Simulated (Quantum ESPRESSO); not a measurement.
# AlAs (F-43m) in Quantum ESPRESSO: a series of runs

One crystal, AlAs, is run at these levels: PBE, PBEsol, rPW86PBE+rVV10; tasks: phonons, phonons and Raman activities.

Everything below comes from runs of Quantum ESPRESSO 7.5. Logs are shortened: lines on timing, memory, paths and dates and some standing lists are left out, and cuts for length are marked.

**The experiment to reproduce.**

From a printed reference work, textbook, for a bulk crystal of AlAs: high-frequency dielectric constant 8.16.

How close the calculation comes is told below.

## Step 1: The structure

The structure is cubic, space group F-43m (No. 216). Conventional cell: a = 5.661 Å, b = 5.661 Å, c = 5.661 Å, α = 90.00°, β = 90.00°, γ = 90.00°. As (site symmetry -43m) is surrounded by 4 Al at 2.45 Å. Around Al (site symmetry -43m) lie 4 As at 2.45 Å.

## Step 2: Phonons, PBE

pw.in reads:

```
&CONTROL
  calculation = 'scf'
  prefix = 'pwscf'
  outdir = './tmp'
  pseudo_dir = './pseudo'
  tprnfor = .true.
  tstress = .true.
  disk_io = 'low'
/
&SYSTEM
  ibrav = 0
  nat = 2
  ntyp = 2
  ecutwfc = 84
  nbnd = 15
  occupations = 'smearing'
  smearing = 'fd'
  degauss = 0.00367493
/
&ELECTRONS
  conv_thr = 4d-10
  electron_maxstep = 120
  mixing_beta = 0.5
/
ATOMIC_SPECIES
As    74.9216 As.upf
Al    26.9815 Al.upf
CELL_PARAMETERS angstrom
   0.0000000000    2.8304000000    2.8304000000
   2.8304000000    0.0000000000    2.8304000000
   2.8304000000    2.8304000000    0.0000000000
ATOMIC_POSITIONS crystal
As     0.7500000000    0.7500000000    0.7500000000
Al     0.0000000000    0.0000000000    0.0000000000
K_POINTS automatic
6 6 6 1 1 1
```

scf2.in reads:

```
&CONTROL
  calculation = 'scf'
  prefix = 'pwscf'
  outdir = './tmp'
  pseudo_dir = './pseudo'
  tprnfor = .true.
  tstress = .true.
  disk_io = 'low'
/
&SYSTEM
  ibrav = 0
  nat = 2
  ntyp = 2
  ecutwfc = 84
  nbnd = 15
  occupations = 'fixed'
/
&ELECTRONS
  conv_thr = 1d-13
  electron_maxstep = 120
  mixing_beta = 0.5
  startingpot = 'file'
  startingwfc = 'file'
/
ATOMIC_SPECIES
As    74.9216 As.upf
Al    26.9815 Al.upf
CELL_PARAMETERS angstrom
   0.0000000000    2.8304000000    2.8304000000
   2.8304000000    0.0000000000    2.8304000000
   2.8304000000    2.8304000000    0.0000000000
ATOMIC_POSITIONS crystal
As     0.7500000000    0.7500000000    0.7500000000
Al     0.0000000000    0.0000000000    0.0000000000
K_POINTS automatic
6 6 6 1 1 1
```

ph.in reads:

```
phonons of AlAs
&INPUTPH
  prefix = 'pwscf'
  outdir = './tmp'
  tr2_ph = 1d-16
  fildyn = 'dyn'
  niter_ph = 60
  alpha_mix(1) = 0.7
  epsil = .true.
/
0.0000000000 0.0000000000 0.0000000000
```

dynmat.in reads:

```
&INPUT
  fildyn = 'dyn'
  asr = 'crystal'
  lperm = .true.
  filout = 'dynmat.disp'
  fileig = 'dynmat.eig'
/
```

dynmat_lo.in reads:

```
&INPUT
  fildyn = 'dyn'
  asr = 'crystal'
  filout = 'dynmat_lo.disp'
  fileig = 'dynmat_lo.eig'
  q(1) = 0
  q(2) = 0
  q(3) = 1
/
```

Potentials or basis: PseudoDojo 0.4.1 SR PBE standard.

Started as:

```console
> OMP_NUM_THREADS=1 pw.x -in pw.in > pw.out
> OMP_NUM_THREADS=1 pw.x -in scf2.in > scf2.out
> OMP_NUM_THREADS=1 ph.x -in ph.in > ph.out
> OMP_NUM_THREADS=1 dynmat.x -in dynmat.in > dynmat.out
> OMP_NUM_THREADS=1 dynmat.x -in dynmat_lo.in > dynmat_lo.out
```

pw.out:

```text
This program is part of the open-source Quantum ESPRESSO suite
     for quantum simulation of materials; please cite
[... 9 lines left out ...]
     --------------------
     sticks:   dense  smooth     PW     G-vecs:    dense   smooth      PW
     Sum        1333    1333    385                31879    31879    5065

     Using Slab Decomposition

     bravais-lattice index     =            0
     lattice parameter (alat)  =       7.5642  a.u.
     unit-cell volume          =     306.0343 (a.u.)^3
     number of atoms/cell      =            2
     number of atomic types    =            2
     number of electrons       =        18.00
     number of Kohn-Sham states=           15
     kinetic-energy cutoff     =      84.0000  Ry
     charge density cutoff     =     336.0000  Ry
     scf convergence threshold =      4.0E-10
     mixing beta               =       0.5000
     number of iterations used =            8  plain     mixing
     Exchange-correlation= PBE
                           (   1   4   3   4   0   0   0)

     celldm(1)=   7.564177  celldm(2)=   0.000000  celldm(3)=   0.000000
     celldm(4)=   0.000000  celldm(5)=   0.000000  celldm(6)=   0.000000

     crystal axes: (cart. coord. in units of alat)
               a(1) = (   0.000000   0.707107   0.707107 )
               a(2) = (   0.707107   0.000000   0.707107 )
               a(3) = (   0.707107   0.707107   0.000000 )

     reciprocal axes: (cart. coord. in units 2 pi/alat)
               b(1) = ( -0.707107  0.707107  0.707107 )
               b(2) = (  0.707107 -0.707107  0.707107 )
               b(3) = (  0.707107  0.707107 -0.707107 )

     PseudoPot. # 1 for As read from file:
     As.upf
     Pseudo is Norm-conserving + core correction, Zval = 15.0
     Generated using ONCVPSP code by D. R. Hamann
     Using radial grid of 1358 points,  6 beta functions with:
                l(1) =   0
                l(2) =   0
                l(3) =   1
                l(4) =   1
                l(5) =   2
                l(6) =   2

     PseudoPot. # 2 for Al read from file:
     Al.upf
     Pseudo is Norm-conserving + core correction, Zval =  3.0
     Generated using ONCVPSP code by D. R. Hamann
     Using radial grid of 1876 points,  6 beta functions with:
                l(1) =   0
                l(2) =   0
                l(3) =   1
                l(4) =   1
                l(5) =   2
                l(6) =   2

     atomic species   valence    mass     pseudopotential
     As               15.00    74.92160     As( 1.00)
     Al                3.00    26.98150     Al( 1.00)

     24 Sym. Ops. (no inversion) found

   Cartesian axes

     site n.     atom                  positions (alat units)
         1        As     tau(   1) = (   1.0606602   1.0606602   1.0606602  )
         2        Al     tau(   2) = (   0.0000000   0.0000000   0.0000000  )

     number of k points=    28  Fermi-Dirac smearing, width (Ry)=  0.0037
                       cart. coord. in units 2pi/alat
        k(    1) = (   0.0589256   0.0589256   0.0589256), wk =   0.0185185
        k(    2) = (   0.1767767   0.1767767  -0.0589256), wk =   0.0555556
        k(    3) = (   0.2946278   0.2946278  -0.1767767), wk =   0.0555556
        k(    4) = (  -0.2946278  -0.2946278   0.4124790), wk =   0.0555556
        k(    5) = (  -0.1767767  -0.1767767   0.2946278), wk =   0.0555556
        k(    6) = (  -0.0589256  -0.0589256   0.1767767), wk =   0.0555556
[... 20 lines left out ...]
        k(   27) = (   0.2946278   0.2946278   0.2946278), wk =   0.0185185
        k(   28) = (  -0.2946278  -0.2946278   0.8838835), wk =   0.0555556

     Dense  grid:    31879 G-vectors     FFT dimensions: (  45,  45,  45)

     Initial potential from superposition of free atoms

     starting charge      17.9973, renormalised to      18.0000
     Starting wfcs are   13 randomized atomic wfcs +    2 random wfcs

     Self-consistent Calculation

     iteration #  1     ecut=    84.00 Ry     beta= 0.50
     Davidson diagonalization with overlap
     ethr =  1.00E-02,  avg # of iterations =  6.2

     Threshold (ethr) on eigenvalues was too large:
     Diagonalizing with lowered threshold

     Davidson diagonalization with overlap
     ethr =  3.55E-04,  avg # of iterations =  3.1

     total energy              =    -216.83379229 Ry
     estimated scf accuracy    <       0.06408465 Ry

     iteration #  2     ecut=    84.00 Ry     beta= 0.50
     Davidson diagonalization with overlap
     ethr =  3.56E-04,  avg # of iterations =  1.8
[... 43 lines left out ...]
     total energy              =    -216.83978449 Ry
     estimated scf accuracy    <          3.6E-09 Ry

     iteration #  9     ecut=    84.00 Ry     beta= 0.50
     Davidson diagonalization with overlap
     ethr =  1.99E-11,  avg # of iterations =  2.0

     End of self-consistent calculation

          k = 0.0589 0.0589 0.0589 (  3927 PWs)   bands (ev):

   -27.9610 -27.9609 -27.9609 -27.9497 -27.9497  -5.3021   5.7180   6.4229
     6.4229   9.0720  10.9140  10.9345  10.9345  15.1938  15.1942

          k = 0.1768 0.1768-0.0589 (  3967 PWs)   bands (ev):

   -27.9609 -27.9607 -27.9605 -27.9497 -27.9496  -4.9533   3.8845   5.5920
     6.2963   9.7031  11.1889  11.2157  12.2913  14.1064  15.1989
[... 63 lines left out ...]
   -27.9607 -27.9601 -27.9599 -27.9496 -27.9494  -3.9624   1.3557   4.5731
     5.4224   9.7341  10.8421  12.1177  13.8759  15.8923  17.0641

          k =-0.6482 0.0589 0.0589 (  3984 PWs)   bands (ev):

   -27.9616 -27.9591 -27.9591 -27.9502 -27.9489  -3.4573   1.1900   4.0827
     4.3948   8.1851   9.1545  16.0814  16.1688  17.6216  18.5326

          k =-0.5303 0.1768-0.0589 (  3992 PWs)   bands (ev):

   -27.9612 -27.9596 -27.9594 -27.9500 -27.9491  -3.7518   1.6575   3.8907
     4.5611   9.1797  10.4882  13.0029  14.8668  16.8201  17.8883

          k =-0.4125 0.0589 0.0589 (  3992 PWs)   bands (ev):

   -27.9614 -27.9598 -27.9598 -27.9500 -27.9492  -4.3170   2.6215   4.7958
     4.9498   8.9969  10.1120  13.2922  13.7679  15.3469  17.1442

          k = 0.1768 0.1768 0.1768 (  3966 PWs)   bands (ev):
[... 41 lines left out ...]
   -27.9607 -27.9601 -27.9601 -27.9495 -27.9495  -4.0954   1.2276   5.7167
     5.7167   8.7021  11.2455  11.2455  14.2711  16.7967  16.8197

          k =-0.2946-0.2946 0.8839 (  3977 PWs)   bands (ev):

   -27.9606 -27.9601 -27.9598 -27.9496 -27.9494  -3.8081   1.1669   4.2095
     5.3851   9.5740  11.2729  12.0849  14.6656  15.9051  16.3318

     the Fermi energy is     7.2982 ev

!    total energy              =    -216.83978450 Ry
     estimated scf accuracy    <          2.5E-10 Ry
     smearing contrib. (-TS)   =      -0.00000000 Ry
     internal energy E=F+TS    =    -216.83978449 Ry

     The total energy is F=E-TS. E is the sum of the following terms:
     one-electron contribution =    -135.00381203 Ry
     hartree contribution      =      74.91131353 Ry
     xc contribution           =     -49.70855994 Ry
     ewald contribution        =    -107.03872604 Ry

     convergence has been achieved in   9 iterations

     Forces acting on atoms (cartesian axes, Ry/au):

     atom    1 type  1   force =    -0.00000000   -0.00000000   -0.00000000
     atom    2 type  2   force =     0.00000000    0.00000000   -0.00000000

     Total force =     0.000000     Total SCF correction =     0.000000

     Computing stress (Cartesian axis) and pressure

          total   stress  (Ry/bohr**3)                   (kbar)     P=       25.64
   0.00017432  -0.00000000  -0.00000000           25.64       -0.00       -0.00
  -0.00000000   0.00017432  -0.00000000           -0.00       25.64       -0.00
  -0.00000000  -0.00000000   0.00017432           -0.00       -0.00       25.64

=------------------------------------------------------------------------------=
   JOB DONE.
=------------------------------------------------------------------------------=
```

Wall time 11 min (1 thread of Arm Neoverse V1, shared host); peak memory 0.09 GiB.

Results:

```
Free energy                                             : -2950.2556 eV
Pressure after relaxing                                 : 2.6 GPa
Electronic dielectric tensor (diagonal)                 : 9.28
Born charges (mean of the diagonal)                     : As -2.12; Al +2.11 e
Highest phonon frequency at Γ, LO-TO splitting left out : 361 cm⁻¹
Static dielectric tensor (diagonal)                     : 11.15
```

Levels at points of the mesh, in eV from the valence-band top:
| k point | band 7 | band 8 | band 9 | band 10 | band 11 | band 12 |
| --- | --- | --- | --- | --- | --- | --- |
| (0.08, 0.08, 0.08) | -0.70 | 0.00 | 0.00 | 2.65 | 4.49 | 4.51 |

Phonon frequencies in cm⁻¹ (negative: imaginary):
```tsv
q point	frequencies
(0.000, 0.000, 0.000)	-2 -2 -2 361 361 361
```

Electronic dielectric tensor:
```
9.28 0.00 0.00
0.00 9.28 0.00
0.00 0.00 9.28
```

Born effective charge tensors (e):
atom 1, As
```
-2.12  0.00  0.00
 0.00 -2.12  0.00
 0.00  0.00 -2.12
```
atom 2, Al
```
2.11 0.00 0.00
0.00 2.11 0.00
0.00 0.00 2.11
```

Optical modes at Γ, degenerate ones joined, polar ones without the macroscopic field:
```tsv
cm⁻¹	components	symmetry	active in	IR intensity, summed ((D/Å)²/amu)
361	3	T2	IR and Raman	15.60
```

Zone-centre frequencies without and with the macroscopic field along z (cm⁻¹):
```csv
,optical modes in rising order
without,361 361 361
with the field,361 361 396
```

Static dielectric tensor, electrons and zone-centre modes:
```
11.15  0.00  0.00
 0.00 11.15  0.00
 0.00  0.00 11.15
```

(Part 1 of 3 ends here.)
